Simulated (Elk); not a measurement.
**BaF2 (Frankdicksonite) under changes of volume**

One of the cells (19.862 Å³/atom); the others are scaled copies at fixed shape and fractional positions:

```
Ba F
1.0
     0.00000    3.10005    3.10005
     3.10005    0.00000    3.10005
     3.10005    3.10005    0.00000
Ba F
1 2
Cartesian
  0.0000 0.0000 0.0000
  4.6501 4.6501 4.6501
  1.5500 1.5500 1.5500
```

| Property | Result |
| --- | --- |
| Program | Elk 11.2.3 (patched build) |
| Functional | PBEsol |
| Potentials or basis | APW+lo converged |
| rgkmax | 10 |
| k mesh | 8 × 8 × 8 |
| Occupations | fermi-dirac, width 0.05 eV |
| Spin | no spin polarisation |

| volume (Å³/atom) | energy over the lowest point (meV/atom) | gap on the mesh (eV) |
| --- | --- | --- |
| 18.670 | 3.25 | 6.95 |
| 19.067 | 0.00 | 6.87 |
| 19.464 | 0.09 | 6.78 |
| 19.862 | 3.11 | 6.70 |
| 20.259 | 8.76 | 6.62 |
| 20.656 | ? | ? |

Task: What does the run at 20.656 Å³/atom give?

Result: Energy over the lowest point 16.72 meV/atom; gap on the mesh 6.54 eV.

Worked out: A Birch-Murnaghan fit of order 3 (a polynomial in V^(-2/3)) to the other rows has its minimum at 19.25 Å³/atom with B0 = V·E''(V) = 61 GPa and B' = 4.8. It gives 16.72 meV/atom at 20.656 Å³/atom, against the run's 16.72. A straight line through the other rows of the gap, of slope -4.06 eV per unit of ln V, extrapolates to 6.54 eV, against the run's 6.54.

Energies are extrapolated to zero smearing.

Caveats: spin-orbit coupling is left out, which moves the levels of the heavy elements.

A mesh can miss the band edges.

Run times: 6 timed runs behind this (PBEsol equation of state; inputs of 3 atoms) took 50 to 57 s of wall time each (median 54 s), on 4 threads of Arm Neoverse V2. Launch command: `OMP_NUM_THREADS=4 elk`. The hosts were shared, so the times are rough.
